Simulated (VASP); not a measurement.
# Mg₂Ge: molecular dynamics with a thermostat

Mg₂Ge, Fm-3m (no. 225), 12 atoms in the cell. PBE, molecular dynamics; PAW potentials Ge, Mg (PBE set).

Ensemble: NVT; Target temperature (K): 600.

## Input

INCAR:
```
SYSTEM = Mg2Ge
GGA = PE
PREC = Normal
ENCUT = 200
EDIFF = 1E-5
NELMIN = 4
NELM = 60
ALGO = Fast
LREAL = Auto
LASPH = .TRUE.
ISMEAR = -1
SIGMA = 0.05
ISYM = 0
LWAVE = .FALSE.
LCHARG = .FALSE.
IBRION = 0
NSW = 80
POTIM = 2.0
TEBEG = 600
TEEND = 600
ISIF = 2
MDALGO = 1
ANDERSEN_PROB = 0.05
RANDOM_SEED = 957682 0 0
KPAR = 2
```

KPOINTS:
```
k-points
0
Monkhorst-Pack
  2 2 2
```

POSCAR:
```
Mg2Ge
1.0
    6.3780000000      0.0000000000      0.0000000000
    0.0000000000      6.3780000000      0.0000000000
    0.0000000000      0.0000000000      6.3780000000
Ge Mg
4 8
Direct
    0.0000000000      0.0000000000      0.0000000000
    0.0000000000      0.5000000000      0.5000000000
    0.5000000000      0.0000000000      0.5000000000
    0.5000000000      0.5000000000      0.0000000000
    0.2500000000      0.2500000000      0.7500000000
    0.2500000000      0.7500000000      0.7500000000
    0.2500000000      0.7500000000      0.2500000000
    0.2500000000      0.2500000000      0.2500000000
    0.7500000000      0.2500000000      0.2500000000
    0.7500000000      0.7500000000      0.2500000000
    0.7500000000      0.7500000000      0.7500000000
    0.7500000000      0.2500000000      0.7500000000
```

Commands:
```
cat potpaw_PBE.64/Ge/POTCAR potpaw_PBE.64/Mg/POTCAR > POTCAR
mpirun -np 2 vasp_std > vasp.out
```

## Result

- Mean temperature (K): 422
- Rise of the mean potential energy above the start (meV/atom): 51.3
- Electronic steps per ionic step after the first: 4.0

Course of the run:

| Time (fs) | Temperature (K) | Potential energy less the first (meV/atom) |
|---|---|---|
| 2 | 600 | 0.0 |
| 14 | 491 | 12.2 |
| 26 | 299 | 36.0 |
| 38 | 301 | 42.4 |
| 50 | 307 | 46.2 |
| 62 | 274 | 53.3 |
| 74 | 267 | 54.3 |
| 88 | 388 | 56.0 |
| 100 | 380 | 62.1 |
| 112 | 383 | 69.9 |
| 124 | 612 | 70.7 |
| 136 | 701 | 73.5 |
| 148 | 571 | 62.3 |
| 160 | 322 | 60.3 |

REPORT:
```
MDALGO =   1
         ANDERSEN_PROB =  0.05000000
               SCALING =       0
                 CNEXP =     9.000   14.000
           RANDOM_SEED =            957682                0                0

   original number of atomic DOF:         33
   number of independent constraints:      0
   number of active DOF:                  33

========================================
         MD step No.       1
========================================

  Atomic velocities initialized by STEP_tb

  >Energies
                    E_tot             E_pot             E_kin               EPS                ES
   e_b>   -0.31750327E+02   -0.32603448E+02    0.85312123E+00    0.00000000E+00    0.00000000E+00

  >Temperature
               T_sim     T_inst
   tmprt>    600.000    600.000

  >Thermostat, num. of collisions:                0

           RANDOM_SEED =            957682              150                0

[... steps left out ...]

========================================
         MD step No.      80
========================================

  >Energies
                    E_tot             E_pot             E_kin               EPS                ES
   e_b>   -0.31422092E+02   -0.31879727E+02    0.45763493E+00    0.00000000E+00    0.00000000E+00

  >Temperature
               T_sim     T_inst
   tmprt>    600.000    321.855

  >Thermostat, num. of collisions:                1

           RANDOM_SEED =            957682             7260                0
```

OSZICAR:
```
N       E                     dE             d eps       ncg     rms          rms(c)
DAV:   1     0.332592039692E+02    0.33259E+02   -0.57710E+03   184   0.493E+02
DAV:   2    -0.309716063405E+02   -0.64231E+02   -0.58918E+02   234   0.927E+01
DAV:   3    -0.347176473105E+02   -0.37460E+01   -0.37170E+01   240   0.238E+01
DAV:   4    -0.347649595356E+02   -0.47312E-01   -0.47308E-01   219   0.288E+00
DAV:   5    -0.347658495382E+02   -0.89000E-03   -0.88823E-03   240   0.357E-01    0.661E+00
RMM:   6    -0.329009359150E+02    0.18649E+01   -0.29983E+00   184   0.522E+00    0.358E+00
RMM:   7    -0.326053416059E+02    0.29559E+00   -0.30005E+00   184   0.527E+00    0.125E+00
RMM:   8    -0.326409969988E+02   -0.35655E-01   -0.52791E-01   184   0.251E+00    0.678E-01
RMM:   9    -0.326011384136E+02    0.39859E-01   -0.11141E-01   184   0.113E+00    0.113E-01
RMM:  10    -0.326065903363E+02   -0.54519E-02   -0.51219E-02   184   0.697E-01    0.229E-01
RMM:  11    -0.326039290882E+02    0.26612E-02   -0.68845E-03   184   0.308E-01    0.105E-01
RMM:  12    -0.326034858073E+02    0.44328E-03   -0.18442E-03   184   0.143E-01    0.380E-02
[... left out ...]
     77 T=   345. E= -.31375816E+02 F= -.31866054E+02 E0= -.31866045E+02  EK= 0.49024E+00 SP= 0.00E+00 SK= 0.00E+00
     79 T=   269. E= -.31485545E+02 F= -.31868192E+02 E0= -.31868183E+02  EK= 0.38265E+00 SP= 0.00E+00 SK= 0.00E+00
[... last step whole ...]
       N       E                     dE             d eps       ncg     rms          rms(c)
DAV:   1    -0.318794167511E+02   -0.11224E-01   -0.40200E-02   219   0.107E+00    0.617E-02
RMM:   2    -0.318796971231E+02   -0.28037E-03   -0.36212E-03   184   0.266E-01    0.251E-02
RMM:   3    -0.318797217513E+02   -0.24628E-04   -0.38059E-04   184   0.959E-02    0.143E-02
RMM:   4    -0.318797266125E+02   -0.48612E-05   -0.62583E-05   182   0.388E-02
     80 T=   322. E= -.31422092E+02 F= -.31879727E+02 E0= -.31879718E+02  EK= 0.45763E+00 SP= 0.00E+00 SK= 0.00E+00
```

Limits: 160 fs of 12 atoms are too short for converged averages.

VASP 6.6.1 took 193 s on 2 cores (AMD EPYC 9R45 (Zen 5)), a shared host.
